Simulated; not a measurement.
MoSe2 under changes of volume

One of the cells (20.129 Å³/atom); the others are scaled copies at fixed shape and fractional positions:

```
CELL_PARAMETERS angstrom
3.28800 0.00000 0.00000
-1.64400 2.84749 0.00000
0.00000 0.00000 12.90000
ATOMIC_POSITIONS crystal
Mo 0.66667 0.33333 0.75000
Mo 0.33333 0.66667 0.25000
Se 0.66667 0.33333 0.37500
Se 0.33333 0.66667 0.87500
Se 0.66667 0.33333 0.12500
Se 0.33333 0.66667 0.62500
```

```yaml
Program: an electronic-structure code
Functional: RPBE
Potentials_or_basis: built-in PAW
Cutoff: "420 eV (not typed: the program's choice for these potentials)"
k_mesh: 9 × 9 × 2
Occupations: fermi-dirac, width 0.05 eV
Spin: no spin polarisation
```

```csv
volume (Å³/atom),energy over the lowest point (meV/atom),pressure (GPa),largest force (eV/Å)
18.922,165.47,21.3,2.377
19.324,117.07,17.3,1.950
19.727,78.15,13.7,1.555
20.129,47.77,10.5,1.189
20.532,?,?,?
20.935,9.41,5.0,0.534
21.337,0.00,2.6,0.242
```

Question: What does the run at 20.532 Å³/atom give?

Answer: Energy over the lowest point 25.11 meV/atom; pressure 7.6 GPa; largest force 0.849 eV/Å.

Worked out: A Birch-Murnaghan fit of order 3 (a polynomial in V^(-2/3)) to the other rows has its minimum at 21.83 Å³/atom, just outside them, with B0 = V·E''(V) = 108 GPa and B' = 4.5 at fixed shape and positions, which overstates the stiffness. It gives 25.11 meV/atom at 20.532 Å³/atom, against the run's 25.11, and -dE/dV = 7.6 GPa, against 7.6.

Energies are extrapolated to zero smearing.

Caveats: the cell's inner coordinates are idealised or old, which leaves forces on the atoms; this functional lacks dispersion, which binds the layers, so the pressure and a relaxed spacing across them are unreliable; the PAW data sets come from PBE, with cores solved anew for the run's functional, which leaves a small shift of forces and pressure.

Run times: 7 timed runs behind this (RPBE single point; inputs of 6 atoms) took 6.7 to 8 s of wall time each (median 7 s), on 2 threads of Intel Xeon Platinum 8175M (Skylake/Cascade Lake). Launch command: `dft run input.yaml --threads 2 --pin off --max-ram 5120MiB --backend cpu --events-out ev --progress --plain --runs-dir out`. The hosts were shared with other jobs. The program was a development build.
